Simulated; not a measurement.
The system is HfO2.

```xyz
6
Lattice="4.8135 0.0000 0.0000 0.0000 4.8135 0.0000 0.0000 0.0000 3.2054" Properties=species:S:1:pos:R:3 pbc="T T T"
Hf    2.4068    2.4068    1.6027
Hf    0.0000    0.0000    0.0000
O     3.8751    0.9384    1.6027
O     3.3452    3.3452    0.0000
O     1.4683    1.4683    0.0000
O     0.9384    3.8751    1.6027
```

Measurements of this composition are mostly on another form, of space group No. 14.

Program: an electronic-structure code. Alike in all runs: task band structure; potentials or basis all-electron LAPW, scalar-relativistic; no spin polarisation; cell as given; k mesh 6 × 6 × 8; smearing fermi-dirac 0.05 eV; basis error allowed 0.002 eV/atom.

Task: Order these runs on this cell by their pressure, lowest first.
A. level r2SCAN; cutoff (eV) 398
B. level LDA; cutoff (eV) 397
C. level PBEsol; cutoff (eV) 398

Result: B (-3.6 GPa), C (1.9 GPa), A (3.6 GPa).

Timing: 3 timed runs behind this (inputs of 6 atoms) needed 26 to 28 s of wall time each, on 4 threads of Intel Xeon 6975P-C (Granite Rapids). The hosts were shared, so the times are rough. The program was a development build.
